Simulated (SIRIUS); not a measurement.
TiSi in SIRIUS: the effect of functional

Crystal: TiSi.

```
Ti Si
1.0
     1.81618   -2.11762    0.00000
     1.81618    2.11762    0.00000
     0.00000    0.00000    3.80393
Ti Si
1 1
Direct
  0.50000 0.50000 0.00000
  0.00000 0.00000 0.50000
```

The cell comes from a database or a generator and needn't be the stable form of this composition.

Alike in all runs:

- Program: SIRIUS 7.10.0
- Task: single point
- Potentials or basis: PseudoDojo 0.4.1 PBE standard (scalar relativistic)
- Cutoff: 1152 eV
- Density cutoff: 4606 eV
- k mesh: 7 × 7 × 5
- Occupations: fermi-dirac, width 0.05 eV
- Spin: no spin polarisation

```tsv
functional	pressure (GPa)
LDA	-6.3
PBEsol	-4.0
RPBE	2.1
revPBE	1.5
BLYP	6.6
PW91	?
AM05	-4.9
BP86	0.9
GAM	-17.0
OPBE	-8.3
```

Q: What does the run with functional PW91 give?

A: Pressure 0.3 GPa.

Caveats: the potentials were made for another functional, which shifts forces and pressure.

Runs at the PBE level aren't shown here.

Time and hardware: 9 timed runs behind this (inputs of 2 atoms) took 29 to 36 s of wall time each (median 30 s), on one thread of Arm Neoverse V2. For example: BP86 single point, 29 s; GAM single point, 36 s. This isn't a like-for-like benchmark. The hosts were shared with other jobs, which can slow a run.
